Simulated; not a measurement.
BaGaGeH, DFT, PBEsol, PAW with the program's default frozen-core files, scalar-relativistic, run on 1 thread of Arm Neoverse V2 on a shared host.

The cell comes from COD entry 4124024, which wasn't checked; take it as a given geometry. The listed cell was then made from it by scaling, straining or moving an atom.

Command: `dft run input.yaml --threads 1 --pin off --max-ram 4096MiB --backend cpu --events-out ev --progress --plain --runs-dir out`

```yaml
crystal:
  lattice:
    - [4.3611633983, 0.0, 0.0]
    - [-2.1805816991, 3.776878293, 0.0]
    - [0.0, 0.0, 5.2510787981]
  atoms:
    - { symbol: Ba, position: [0.3333333333, 0.6666666667, 0.0] }
    - { symbol: Ga, position: [0.0, 0.0, 0.5506] }
    - { symbol: Ge, position: [0.6666666667, 0.3333333333, 0.4463] }
    - { symbol: H, position: [0.0, 0.0, 0.883] }
kpoints:
  mp_grid: { grid: [8, 8, 6] }
scf:
  occupations: { method: fermi_dirac, width: 0.02 }
hamiltonian:
  xc: pbesol
  pseudopotentials: { kind: paw }
output:
  forces: true
  stress: true
  eigenvalues: true
  efg: { contact_densities: true }
  write_density: true
  write_potential: true
  elf: true
  volumetric_format: npy
```

(1) How large is the problem that the program sets up?

(2) About how long does it take, and how much memory does it use?

(3) And the same cell and mesh by crystal-made all-electron datasets, asked for forces, stress, eigenvalues, efg, on the same hardware?

Results:

(1) 50 irreducible k-points, 1715 plane waves at Γ, 23 bands.

(2) 17 s of wall time for 7 SCF iterations, with a peak of 0.47 GiB. Times on shared machines scatter by tens of per cent.

(3) 42 s, peak memory 1 GiB.
